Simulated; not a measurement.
input.yaml

```yaml
crystal:
  lattice:
    - [3.6514120407, 0.0, 0.0]
    - [-1.8257060203, 3.1622155869, 0.0]
    - [0.0, 0.0, 21.8573390589]
  atoms:
    - { symbol: Hf, position: [0.0, 0.0, 0.3431341747] }
    - { symbol: S, position: [0.3333333333, 0.6666666667, 0.4093276129] }
    - { symbol: S, position: [0.6666666667, 0.3333333333, 0.5906723871] }
    - { symbol: Hf, position: [0.0, 0.0, 0.6568658253] }
basis:
  ecutwfc: 420
kpoints:
  mp_grid: { grid: [9, 9, 1] }
hamiltonian:
  xc: pbe
scf:
  occupations: { method: gaussian, width: 0.05 }
output:
  forces: true
  stress: true
  eigenvalues: true
  write_density: true
  write_potential: true
  elf: true
  volumetric_format: npy
efield:
  axis: 3
  dipole_correction: true
  ramp_width: 0.04
```

Command:
```bash
dft run input.yaml --threads 1 --pin off --max-ram 2560MiB --backend cpu --events-out ev --progress --plain --runs-dir out
```

All numbers below come from an electronic-structure code, DFT PBE, scalar-relativistic, plane waves, PAW.

From the run's log, abridged (iterations and final results):

```
SCF iter   1: F=—  HF=-33247.686166 eV  |F-HF|=—  |Δ(HF+E_count)|=         —  Δρ=5.80e-3  dr2=1.97e-1  ethr=1.77e-3  p=0.000 e·Å  D=1.93e-13 V/Å  ΔV_dip= 0.00 eV  dr2_dipole=1.19e-8  V_vac-E_F(+/−)=4.17/4.17 eV  ⟨swp⟩=7.2  Hψ=1806  notcnv=0
efield: sawtooth ramp at fractional position 0.9800 (placed from the atoms, in the widest stretch of the axis that holds none; the zero of the levels goes with the place), width 0.0400; the density the first Hamiltonian is built on has a dipole p = 0.000 e·Å; the dipole correction subtracts the counter field D = 1.93e-13 V/Å, which shifts the + side's vacuum level by  0.00 eV against the − side's; the planar-averaged density in the ramp window peaks in size at 1.5e-4 e/Å³
SCF iter   2: F=—  HF=-33247.685114 eV  |F-HF|=—  |Δ(HF+E_count)|=   1.05e-3  Δρ=4.48e-3  dr2=3.91e-1  ethr=3.08e-4  p= 0.000 e·Å  D=-3.11e-4 V/Å  ΔV_dip=0.01 eV  dr2_dipole=4.74e-5  V_vac-E_F(+/−)=4.79/4.78 eV  ⟨swp⟩=3.0  Hψ=765  notcnv=0  defer=16
SCF iter   3: F=—  HF=-33247.663246 eV  |F-HF|=—  |Δ(HF+E_count)|=   2.19e-2  Δρ=2.42e-3  dr2=1.49e-1  ethr=3.08e-4  p=0.001 e·Å  D=5.28e-4 V/Å  ΔV_dip=-0.01 eV  dr2_dipole=2.92e-4  V_vac-E_F(+/−)=4.46/4.48 eV  ⟨swp⟩=3.0  Hψ=666  notcnv=0  defer=16
SCF iter   4: F=—  HF=-33247.653672 eV  |F-HF|=—  |Δ(HF+E_count)|=   9.57e-3  Δρ=1.08e-3  dr2=1.79e-2  ethr=2.32e-4  p=0.000 e·Å  D=1.01e-4 V/Å  ΔV_dip= 0.00 eV  dr2_dipole=1.18e-5  V_vac-E_F(+/−)=4.52/4.53 eV  ⟨swp⟩=2.0  Hψ=628  notcnv=0  defer=16
SCF iter   5: F=—  HF=-33247.652101 eV  |F-HF|=—  |Δ(HF+E_count)|=   1.57e-3  Δρ=2.41e-4  dr2=7.18e-4  ethr=2.79e-5  p=0.000 e·Å  D=5.68e-5 V/Å  ΔV_dip= 0.00 eV  dr2_dipole=1.16e-6  V_vac-E_F(+/−)=4.57/4.57 eV  ⟨swp⟩=1.8  Hψ=480  notcnv=0  defer=16
SCF iter   6: F=—  HF=-33247.652053 eV  |F-HF|=—  |Δ(HF+E_count)|=   4.83e-5  Δρ=6.57e-5  dr2=3.08e-5  ethr=1.12e-6  p=0.000 e·Å  D=9.74e-7 V/Å  ΔV_dip= 0.00 eV  dr2_dipole=1.33e-7  V_vac-E_F(+/−)=4.57/4.57 eV  ⟨swp⟩=2.0  Hψ=553  notcnv=0  defer=16
SCF iter   7: F=—  HF=-33247.652006 eV  |F-HF|=—  |Δ(HF+E_count)|=   4.74e-5  Δρ=2.75e-5  dr2=2.49e-6  ethr=4.82e-8  p=0.000 e·Å  D=5.30e-6 V/Å  ΔV_dip= 0.00 eV  dr2_dipole=7.75e-8  V_vac-E_F(+/−)=4.57/4.57 eV  ⟨swp⟩=2.0  Hψ=737  notcnv=0  defer=16
SCF iter   8: F=—  HF=-33247.652006 eV  |F-HF|=—  |Δ(HF+E_count)|=   7.98e-7  Δρ=8.22e-6  dr2=2.08e-7  ethr=3.90e-9  p=0.000 e·Å  D=2.72e-6 V/Å  ΔV_dip= 0.00 eV  dr2_dipole=2.29e-10  V_vac-E_F(+/−)=4.57/4.57 eV  ⟨swp⟩=2.1  Hψ=743  notcnv=0  defer=16
SCF iter   9: F=-33247.652007 eV  HF=-33247.652007 eV  |F-HF|=1.02e-10  |Δ(HF+E_count)|=   1.59e-7  Δρ=2.68e-6  dr2=2.45e-8  ethr=1.56e-10  p=0.000 e·Å  D=2.73e-8 V/Å  ΔV_dip= 0.00 eV  dr2_dipole=8.82e-10  V_vac-E_F(+/−)=4.57/4.57 eV  ⟨swp⟩=16.0  Hψ=3625  notcnv=0
SCF 1 converged in 9 iterations: F = -33247.652007 eV  dr2 = 2.45e-8
WARN: The output density's exchange-correlation potential varies sharply where the density is thin. Do not read a vacuum level from v_tot or v_xc, or from such a field of the output density. On a cell that repeats whose density bears no net charge and no dipole along the vacuum's axis use v_es (v_loc + v_h of the components); under efield.dipole_correction with no amplitude use v_es + v_field, which holds any external_charges[].barrier, or the levels of the report's work_function block, which leave it out; under a non-zero efield.amplitude the vacuum is tilted and has no level; on a cell that repeats and bears such a dipole with no correction it is tilted too, and efield.dipole_correction wi ...
SCF converged after 9 iterations
Free energy (F): -33247.652007 eV
Harris-Foulkes:  -33247.652007 eV  (|F-HF|=1.02e-10)
Internal energy: -33247.647891 eV  (E = F + TS)
E sigma→0 (E₀):  -33247.649949 eV
Entropy (-TS):   -0.004115 eV (-1.029 meV/atom)
Fermi energy:    1.744047 eV
Dipole field:    D = 0.000036 V/Å  (p = 0.000050 e·Å, saw-weighted, corrected)
Work function:   Φ+ = 4.5720 eV   Φ− = 4.5728 eV
Levels:          The Fermi level and band energies are counted from a zero that moves with the ramp; work functions are not
--- Per-component energies (eV) ---
  E_band       = -993.345167
  E_kinetic    = 1043.661818
  E_local      = -44976.430751  (includes V_loc(G=0)·N_el)
  E_nonlocal   = -2433.399344
  E_hartree    = 21612.137933
  E_xc         = -786.202608
  E_vxc        = -696.368367  (∫ρ·V_xc dr)
  E_paw        = -15051.662431  (= ΣΔE_a)
  E_vpaw       = 2844.911246  (= ΣTr[D̂ρ^β])
  E_aug_tail   = 0.000001  (compensation charges beyond the density's cutoff)
  E_efield     = 0.000000  (sawtooth field / dipole correction)
  E_vefield    = 0.000000  (∫n·V_field dr)
  E_ewald      = 7344.247491
  E_smearing   = -0.004115  (= −TS)
--- Forces (eV/Å), atoms counted from 1 ---
  atom   1  Hf     0.00000000     0.00000000     1.32241440
  atom   2  S      0.00000000     0.00000000    -1.31256020
  atom   3  S      0.00000000     0.00000000     1.31253987
  atom   4  Hf     0.00000000     0.00000000    -1.32240740
--- Stress (GPa, compression-positive) ---
       -3.891841       0.000000       0.000000
        0.000000      -3.891841       0.000000
        0.000000       0.000000      -2.454148
  P = ⅓ Tr σ = -3.4126 GPa (-34.126 kbar)
--- Band table (eV; the first three rows and the last of 12) ---
  k-point 0: bands = ["-61.5015", "-61.5015", "-30.2645", "-30.2645", "-29.9456", "-29.9456", "-29.9456", "-29.9456", "-11.9450", "-11.9096", "-11.4951", "-11.4937", "-11.4917", "-11.4917", "-11.4917", "-11.4917", "-11.4608", "-11.4608", "-11.4607", "-11.4607", "-11.3833", "-11.3833", "-11.3071", "-11.2962", "-3.3892", "-3.1107", "-1.2163", "-1.2163", "-1.2089", "-1.2089", "0.9097", "1.0701", "2.7573", "3.0284", "3.0284", "3.0330", "3.0330", "3.1840", "5.0393"]
  k-point 1: bands = ["-61.5009", "-61.5009", "-30.2617", "-30.2617", "-29.9636", "-29.9635", "-29.9498", "-29.9498", "-11.8840", "-11.8520", "-11.4962", "-11.4951", "-11.4927", "-11.4927", "-11.4919", "-11.4919", "-11.4597", "-11.4597", "-11.4554", "-11.4551", "-11.3855", "-11.3855", "-11.2940", "-11.2814", "-3.2193", "-2.9493", "-1.6272", "-1.6004", "-1.2265", "-1.2153", "1.1506", "1.2665", "2.6167", "2.7184", "2.9295", "3.0618", "3.0676", "3.1005", "4.8790"]
  k-point 2: bands = ["-61.4994", "-61.4993", "-30.2546", "-30.2546", "-30.0088", "-30.0088", "-29.9605", "-29.9605", "-11.7445", "-11.7233", "-11.4996", "-11.4990", "-11.4950", "-11.4949", "-11.4926", "-11.4925", "-11.4571", "-11.4570", "-11.4385", "-11.4378", "-11.3908", "-11.3908", "-11.2438", "-11.2262", "-2.8066", "-2.6207", "-2.3550", "-2.2117", "-1.2741", "-1.2557", "1.3390", "1.3777", "2.1947", "2.2587", "2.9912", "3.0747", "3.3057", "3.3099", "5.1483"]
  k-point 11: bands = ["-61.4956", "-61.4956", "-30.2366", "-30.2366", "-30.0607", "-30.0607", "-30.0426", "-30.0426", "-11.5581", "-11.5581", "-11.5111", "-11.5111", "-11.4979", "-11.4979", "-11.4975", "-11.4974", "-11.4537", "-11.4536", "-11.4042", "-11.4042", "-11.3884", "-11.3884", "-10.9333", "-10.9333", "-2.8480", "-2.8480", "-2.5520", "-2.4794", "-1.5737", "-1.5736", "1.5284", "1.5284", "2.0916", "2.0916", "3.5156", "3.5236", "4.5155", "4.5155", "5.0412"]
```

The calculation finished and met its thresholds.

The run took 15 s on 1 thread of Intel(R) Xeon(R) Processor @ 2.70GHz (shared host), peak memory 0.47 GiB.

Spin–orbit coupling is left out, which can shift energies with elements as heavy as these.